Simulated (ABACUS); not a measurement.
SiRu under changes of volume

One of the cells (12.399 Å³/atom); the others are scaled copies at fixed shape and fractional positions:

```
Ru Si
1.0
     2.91612    0.00000    0.00000
     0.00000    2.91612    0.00000
     0.00000    0.00000    2.91612
Ru Si
1 1
Direct
  0.00000 0.00000 0.00000
  0.50000 0.50000 0.50000
```

The cell comes from a database or a generator and needn't be the stable form of this composition.

```yaml
Program: ABACUS 3.10.1
Functional: PBE
Potentials_or_basis: PseudoDojo NC SR 0.4.1 PBE standard
Cutoff: 1361 eV
Density_cutoff: 5442 eV
Basis: TZDP LCAO (the cutoffs set its grid)
k_mesh: 9 × 9 × 9
Occupations: fermi-dirac, width 0.05 eV
Spin: no spin polarisation
```

```tsv
volume (Å³/atom)	energy over the lowest point (meV/atom)	pressure (GPa)
11.655	?	?
11.903	44.79	19.2
12.151	20.26	12.5
12.399	5.64	6.4
12.647	0.00	1.0
12.895	2.38	-3.9
13.143	12.03	-8.3
```

What does the run at 11.655 Å³/atom give?

Energy over the lowest point 80.25 meV/atom; pressure 26.7 GPa.

Worked out: A Birch-Murnaghan fit of order 3 (a polynomial in V^(-2/3)) to the other rows has its minimum at 12.69 Å³/atom with B0 = V·E''(V) = 261 GPa and B' = 4.3. It gives 80.38 meV/atom at 11.655 Å³/atom, against the run's 80.25, and -dE/dV = 26.8 GPa, against 26.7.

Energies are extrapolated to zero smearing.

Caveats: the atomic orbitals were generated for these runs and aren't a published set; the basis of atomic orbitals isn't converged, which shifts pressures, moduli and gaps.

Time and hardware: 7 timed runs behind this (PBE equation of state; inputs of 2 atoms) took 6.8 to 8 s of wall time each (median 7.7 s), on 4 MPI ranks of AMD EPYC 7B13 (Zen 3). Launch command: `OMP_NUM_THREADS=1 mpirun -np 4 abacus > log`. The hosts were shared with other jobs.
